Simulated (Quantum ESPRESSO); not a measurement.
A calculation with Quantum ESPRESSO 7.5 of CuF2 (native input, structure typed inline):

The input pw.in:

```
&CONTROL
  calculation = 'scf'
  prefix = 'pwscf'
  outdir = './tmp'
  pseudo_dir = './pseudo'
  tprnfor = .true.
  tstress = .true.
  disk_io = 'low'
/
&SYSTEM
  ibrav = 0
  celldm(1) = 8
  nat = 3
  ntyp = 2
  ecutwfc = 56
  ecutrho = 448
  nbnd = 24
  occupations = 'smearing'
  smearing = 'fd'
  degauss = 0.00367493
/
&ELECTRONS
  conv_thr = 6d-10
  electron_maxstep = 120
  mixing_beta = 0.5
/
ATOMIC_SPECIES
Cu    63.5460 cu_pbesol_v1.2.uspp.F.UPF
F     18.9984 f_pbesol_v1.4.uspp.F.UPF
CELL_PARAMETERS alat
  0.8851030719950   0.0000000000000   0.0000000000000
  0.0000000000000   0.8851030719950   0.0000000000000
  0.0000000000000   0.0000000000000   0.8521023122491
ATOMIC_POSITIONS crystal
Cu     0.0000000000    0.0000000000    0.0000000000
F      0.0000000000    0.5000000000    0.0000000000
F      0.5000000000    0.0000000000    0.0000000000
K_POINTS automatic
7 7 7 0 0 0
```

Contents of pp_density.in:

```
&INPUTPP
  prefix = 'pwscf'
  outdir = './tmp'
  filplot = 'density.dat'
  plot_num = 0
/
&PLOT
  nfile = 1
  filepp(1) = 'density.dat'
  iflag = 3
  output_format = 6
  fileout = 'density.cube'
/
```

The input pp_potential.in:

```
&INPUTPP
  prefix = 'pwscf'
  outdir = './tmp'
  filplot = 'potential.dat'
  plot_num = 11
/
&PLOT
  nfile = 1
  filepp(1) = 'potential.dat'
  iflag = 3
  output_format = 6
  fileout = 'potential.cube'
/
```

Potentials or basis: GBRV 1.5 PBEsol.

Run with:

```sh
$ OMP_NUM_THREADS=1 mpirun -n 2 pw.x -nk 2 -in pw.in > pw.out
$ OMP_NUM_THREADS=1 mpirun -n 1 pp.x -in pp_density.in > pp_density.out
$ OMP_NUM_THREADS=1 mpirun -n 1 pp.x -in pp_potential.in > pp_potential.out
```

The cell comes from a database or a generator and needn't be the stable form of this composition.

Question: Write the same calculation in another form: ASE script, Cartesian positions.

Answer: As run:

run.py

```python
import numpy as np
from ase.calculators.espresso import Espresso, EspressoProfile
from ase.io import read

atoms = read('CuF2.xyz')

input_data = {
    'control': {'calculation': 'scf', 'prefix': 'pwscf', 'outdir': './tmp', 'tprnfor': True, 'tstress': True, 'disk_io': 'nowf'},
    'system': {'ecutwfc': 56.0, 'ecutrho': 448.0, 'nbnd': 24, 'occupations': 'smearing', 'smearing': 'fd', 'degauss': 0.00367493},
    'electrons': {'conv_thr': 6e-10, 'electron_maxstep': 120, 'mixing_beta': 0.5},
}
pseudopotentials = {'F': 'f_pbesol_v1.4.uspp.F.UPF', 'Cu': 'cu_pbesol_v1.2.uspp.F.UPF'}
profile = EspressoProfile(command='mpirun -n 2 pw.x -nk 2', pseudo_dir='pseudo')
dft = Espresso(profile=profile, input_data=input_data, pseudopotentials=pseudopotentials, kpts=(7, 7, 7), koffset=(0, 0, 0))
atoms.calc = dft

print(f'energy {atoms.get_potential_energy():.8f} eV')
print('forces (eV/A)')
print(np.round(atoms.get_forces(), 6))
print('stress (eV/A^3, Voigt)')
print(np.round(atoms.get_stress(), 8))
print(f'Fermi level {dft.get_fermi_level():.4f} eV')
```

File CuF2.xyz:

```xyz
3
Lattice="3.7470110000 0.0000000000 0.0000000000 0.0000000000 3.7470110000 0.0000000000 0.0000000000 0.0000000000 3.6073050000" Properties=species:S:1:pos:R:3 pbc="T T T"
Cu     0.0000000000      0.0000000000      0.0000000000
F      0.0000000000      1.8735055000      0.0000000000
F      1.8735055000      0.0000000000      0.0000000000
```

Potentials or basis: GBRV 1.5 PBEsol.

Command:

```sh
$ OMP_NUM_THREADS=1 python run.py
```

Both were run:

|  | native input, structure typed inline | ASE script, Cartesian positions |
| --- | --- | --- |
| Pressure | -3.0 GPa | -2.9 GPa |
| Band gap on the k mesh | none (metal or under the smearing width) | none (metal or under the smearing width) |

Keys that steer only the numerical path or the files written may differ.

Caveat: an odd number of electrons without spin polarisation forces a metal; a magnetic or distorted state may lie lower; the run has no spin polarisation; semilocal functionals often make such compounds metallic where correlation or magnetic order opens a gap, which also shifts bond lengths.

Timing: of two timed runs behind this (PBEsol single point; inputs of 3 atoms), the shorter needed 9.5 s of wall time and the longer 11 s, on 2 MPI ranks of AMD EPYC 9R45 (Zen 5). The hosts were shared, so the times are rough.
